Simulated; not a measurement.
## Zone-centre modes in NaNbO₃

Level of theory: DFT PBE, scalar-relativistic, plane waves, PAW. Settings: plane waves to 420 eV, k-mesh 6×6×6 (Γ-centred), Gaussian smearing 0.05 eV. No spin polarisation.

The undisturbed cell (relaxed at this level; it needn't be the usual structure):

```yaml
crystal:
  lattice:
    - [2.77327, 1.60115, 4.63909]
    - [-2.77327, 1.60115, 4.63909]
    - [0.00000, -3.20229, 4.63909]
  atoms:
    - { symbol: Na, position: [0.72692, 0.72692, 0.72692] }
    - { symbol: Na, position: [0.22692, 0.22692, 0.22692] }
    - { symbol: Nb, position: [0.98596, 0.98596, 0.98596] }
    - { symbol: Nb, position: [0.48596, 0.48596, 0.48596] }
    - { symbol: O, position: [0.75493, 0.31557, 0.18812] }
    - { symbol: O, position: [0.18812, 0.75493, 0.31557] }
    - { symbol: O, position: [0.31557, 0.18812, 0.75493] }
    - { symbol: O, position: [0.81557, 0.25493, 0.68812] }
    - { symbol: O, position: [0.25493, 0.68812, 0.81557] }
    - { symbol: O, position: [0.68812, 0.81557, 0.25493] }
```

Harmonic modes by finite displacements of 0.02 Å, without the LO–TO term.

(1) At this geometry, is the structure stable against these modes?

(2) List the wavenumbers in cm⁻¹.

Results:

(1) Yes: no mode is imaginary beyond 10 cm⁻¹, and only the three translations lie near zero.

(2) 0, 0, 0, 92, 92, 140, 146, 183, 183, 183, 183, 184, 230, 230, 242, 248, 248, 263, 294, 294, 336, 402, 407, 407, 536, 536, 599, 631, 631, 882.

Cost: 1 run of about 11 core-minutes, on Arm Neoverse V1 (shared hosts).